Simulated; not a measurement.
# Varying the input for Cu

All trials start from this input:

```yaml
crystal:
  lattice:
    - [11.5702539529, 0.0, 0.0]
    - [0.0, 2.2382121, 0.0]
    - [-4.595623942, 0.0, 21.7433883473]
  atoms:
    - { symbol: Cu, position: [0.5, 0.5, 0.5] }
basis:
  ecutwfc: 420
kpoints:
  mp_grid: { grid: [2, 6, 1] }
hamiltonian:
  xc: pbe
scf:
  occupations: { method: gaussian, width: 0.1 }
output:
  forces: true
  stress: true
  eigenvalues: true
```

Command:

```bash
dft run input.yaml --threads 1 --pin off --max-ram 1331MiB --backend cpu --events-out ev --progress --plain --runs-dir out
```

The run converges in 7 SCF iterations on 8 irreducible k-points: pressure 0.08 GPa, no gap.

The inputs are trials, many of them unsound on purpose. Their numbers show the effect of the settings and aren't properties of the material. Each trial's input is given as a difference from the reference's; energies are extrapolated to zero smearing where there is one, and pressure is positive in compression.

Trial 1:

```diff
 kpoints:
-  mp_grid: { grid: [2, 6, 1] }
+  mp_grid: { kspacing: 1.3 }
```

The run converges in 20 SCF iterations on 2 irreducible k-points: energy 667 meV per atom above the reference, pressure 0.27 GPa, no gap.

Trial 2:

```diff
 kpoints:
-  mp_grid: { grid: [2, 6, 1] }
+  mp_grid: { kspacing: 0.61 }
 scf:
+  n_extra_bands: 3
 output:
-  forces: true
+  forces: false
```

The run converges in 10 SCF iterations on 3 irreducible k-points: energy 35.3 meV per atom below the reference, pressure 0.06 GPa, no gap.

Trial 3:

```diff
 crystal:
   atoms:
-    - { symbol: Cu, position: [0.5, 0.5, 0.5] }
+    - { symbol: Cu, position: [0.5, 0.5, 0.5], spin: 5.0 }
 basis:
-  ecutwfc: 420
+  ecutwfc: 350
 kpoints:
-  mp_grid: { grid: [2, 6, 1] }
+  mp_grid: { kspacing: 1.1 }
 scf:
+  lower_state_search: "off"
+  convergence: { dr2_threshold: "1e-7 eV" }
+  max_iter: 75
 output:
-  eigenvalues: true
+  eigenvalues: false
+  populations: true
+magnetization:
+  spin_polarized: true
+  initial_magnetization: 6.5
+  spin_locking: { lock_magnetization: hard }
+relax:
+  adjacent_minimum: "off"
+  f_tol: 0.01
+  max_steps: 30
```

The program refuses the input:

```text
Error: inconsistent input (crystal.atoms[].spin, magnetization.initial_magnetization): Σ_i spin_i = 5.000000 μB but magnetization.initial_magnetization = 6.500000 μB (|Δ| = 1.50e0 > 1e-4); adjust per-atom `spin:`, `per_species`, or `initial_magnetization` to agree
```

Next try, with these keys changed back:

```diff
 crystal:
   atoms:
-    - { symbol: Cu, position: [0.5, 0.5, 0.5], spin: 5.0 }
+    - { symbol: Cu, position: [0.5, 0.5, 0.5] }
 scf:
-  lower_state_search: "off"
 output:
-  populations: true
-magnetization:
-  spin_polarized: true
-  initial_magnetization: 6.5
-  spin_locking: { lock_magnetization: hard }
```

The relaxation ends after 1 step and 19 SCF iterations, 0.00 meV per atom in free energy under its start, at 563.08 Å³/atom: energy 677 meV per atom above the reference, pressure 0.27 GPa. It warns that the cutoff lies under the recommended one, 420 eV for these potentials; that the SCF threshold is loose for the stress.

Trial 4:

```diff
 basis:
-  ecutwfc: 420
+  ecutwfc: 280
 scf:
+  max_iter: 100
```

The run converges in 8 SCF iterations on 8 irreducible k-points: energy 616 meV per atom above the reference, pressure 0.08 GPa, no gap. It warns that the cutoff lies under the recommended one, 420 eV for these potentials.

Trial 5:

```diff
 basis:
-  ecutwfc: 420
+  ecutwfc: 180
+  ecutrho_ratio: 5
 scf:
+  max_iter: 30
+  convergence: { dr2_threshold: "1e-5 eV" }
```

The run converges in 9 SCF iterations on 8 irreducible k-points: energy 29.89 eV per atom above the reference, pressure 0.33 GPa (unreliable at so low a cutoff), no gap. It warns that the cutoff lies under the recommended one, 420 eV for these potentials; that the SCF threshold is loose for the forces; that the SCF threshold is loose for the stress.

Trial 6:

```diff
 kpoints:
-  mp_grid: { grid: [2, 6, 1] }
+  mp_grid: { grid: [1, 2, 1] }
 scf:
-  occupations: { method: gaussian, width: 0.1 }
+  occupations: { method: tetrahedron_uncorrected }
+  n_extra_bands: 8
```

The run converges in 9 SCF iterations on 2 irreducible k-points: energy 799 meV per atom above the reference, pressure 0.32 GPa, no gap. It warns that the printed bands weren't solved further after the SCF.

Trial 7:

```diff
 kpoints:
-  mp_grid: { grid: [2, 6, 1] }
+  mp_grid: { grid: [1, 4, 1] }
 scf:
+  convergence: { dr2_threshold: "1e-11 eV" }
```

The run converges in 16 SCF iterations on 3 irreducible k-points: energy 231 meV per atom above the reference, pressure 0.14 GPa, no gap.

Wall time of the runs, where recorded: PBE single point (7 runs), 5 to 12 s each; PBE relaxation, 7.8 s. They ran on one thread (processor not recorded). This isn't a like-for-like benchmark. The program was a development build.
